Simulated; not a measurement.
## Relaxing HgPd

Method: DFT PBE, scalar-relativistic, plane waves, PAW. (420 eV cutoff, 14×14×12 k-mesh, Gaussian smearing of 0.10 eV, no spin polarisation)

What was changed: biaxial strain in the a-b plane, c and atoms relaxed: -4.5 %.

Spin–orbit coupling is left out, which can shift energies with elements as heavy as these.

Input:

```yaml
crystal:
  lattice:
    - [2.9322420757, 0.0, 0.0]
    - [0.0, 2.9322420757, 0.0]
    - [0.0, 0.0, 3.9199438929]
  atoms:
    - { symbol: Hg, position: [0.0, 0.0, 0.0] }
    - { symbol: Pd, position: [0.5, 0.5, 0.5] }
basis:
  ecutwfc: 420
kpoints:
  mp_grid: { grid: [14, 14, 12] }
hamiltonian:
  xc: pbe
scf:
  occupations: { method: gaussian, width: 0.1 }
output:
  forces: true
  stress: true
  eigenvalues: true
relax:
  adjacent_minimum: "off"
  f_tol: 0.008
  max_steps: 40
  cell: { stress_tol: 0.015, fix: [a, b, gamma] }
```

F is the free energy. Steps run on the plane waves of an earlier cell, but the last one, and at times one on the way, on a freshly chosen basis, so a repeated geometry can differ a little in energy. The held parts of the cell keep their stress, so P needn't end at zero.

Steps:

```csv
step,F − F(1) (eV),largest force component (eV/Å),V (Å³/atom),P (GPa)
1,0.0000,0.000,16.852,9.26
2,-0.0175,0.000,17.673,2.50
3,-0.0212,0.000,17.452,4.10
4,-0.0213,0.000,17.427,4.29
5,-0.0217,0.000,17.427,4.28
6,-0.0217,0.000,17.425,4.30
7,-0.0217,0.000,17.425,4.30
```

Relaxed structure:

```
CELL_PARAMETERS angstrom
2.93224 0.00000 0.00000
0.00000 2.93224 0.00000
0.00000 0.00000 4.05320
ATOMIC_POSITIONS crystal
Hg 0.00000 0.00000 0.00000
Pd 0.50000 0.50000 0.50000
```

Symmetry: P4/mmm, No. 123, tetragonal system. The conventional cell has a = 2.932 Å, b = 2.932 Å, c = 4.053 Å, α = 90.00°, β = 90.00°, γ = 90.00°. Hg (site symmetry 4/mmm) has 8 Pd at 2.90 Å and 4 Hg at 2.93 Å as nearest neighbours. Pd (site symmetry 4/mmm) is surrounded by 8 Hg at 2.90 Å and 4 Pd at 2.93 Å.

The run converged. The run took of the order of 40 core-seconds.